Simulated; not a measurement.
Te2W: single point with PBE

Te2W:

```xyz
12
Lattice="3.4960 0.0000 0.0000 0.0000 6.2820 0.0000 0.0000 0.0000 14.0700" Properties=species:S:1:pos:R:3 pbc="T T T"
W     0.0000    5.6569    7.0350
W     1.7480    0.6251    0.0000
W     1.7480    3.4011    7.2446
W     0.0000    2.8809    0.2096
Te    1.7480    5.0269    5.0652
Te    0.0000    1.2551   12.1002
Te    0.0000    5.3504    1.5575
Te    1.7480    0.9316    8.5925
Te    1.7480    2.2358    2.1823
Te    0.0000    4.0462    9.2173
Te    0.0000    1.8475    5.6772
Te    1.7480    4.4345   12.7122
```

```json
{
  "Program": "unnamed code",
  "Task": "single point",
  "Functional": "PBE",
  "Potentials or basis": "built-in PAW",
  "Cutoff": "420 eV (not typed: the program's choice for these potentials)",
  "k mesh": "8 × 5 × 2",
  "Occupations": "gaussian, width 0.012 eV",
  "Spin": "no spin polarisation"
}
```

```json
{
 "Pressure": "2.5 GPa",
 "Largest force": "0.218 eV/Å",
 "Band gap on the k mesh": "none (metal or under the smearing width)"
}
```

Forces in eV/Å, atoms in the order of the input:
```
W    0.000 -0.100 -0.068
W    0.000  0.100 -0.068
W    0.000  0.142  0.056
W    0.000 -0.142  0.056
Te   0.000  0.028 -0.216
Te   0.000 -0.028 -0.216
Te   0.000  0.009  0.090
Te   0.000 -0.009  0.090
Te   0.000  0.046  0.182
Te   0.000 -0.046  0.182
Te   0.000 -0.009 -0.043
Te   0.000  0.009 -0.043
```

Stress tensor (GPa, compression positive):
```
2.24 0.00 0.00
0.00 2.44 0.00
0.00 0.00 2.91
```

Levels at points of the mesh, in eV from the Fermi level:
```csv
k point,band 90,band 91,band 92,band 93,band 94,band 95
"(0.00, 0.00, 0.00)",-0.11,-0.09,-0.01,0.85,1.01,1.10
"(0.00, 0.00, -0.50)",-0.12,-0.07,-0.07,0.89,0.89,1.17
"(-0.50, 0.00, 0.00)",-1.63,-1.60,-1.60,1.37,1.37,1.54
"(-0.50, 0.00, -0.50)",-1.65,-1.53,-1.53,1.31,1.31,1.51
```

It took 40 s on 4 threads of Intel(R) Xeon(R) Processor @ 2.70GHz (shared host), peak memory 1.4 GiB.

Caveat: this functional lacks dispersion, which binds the layers, so the pressure and a relaxed spacing across them are unreliable. The run has no spin-orbit coupling, so splittings on Te, W are missing.
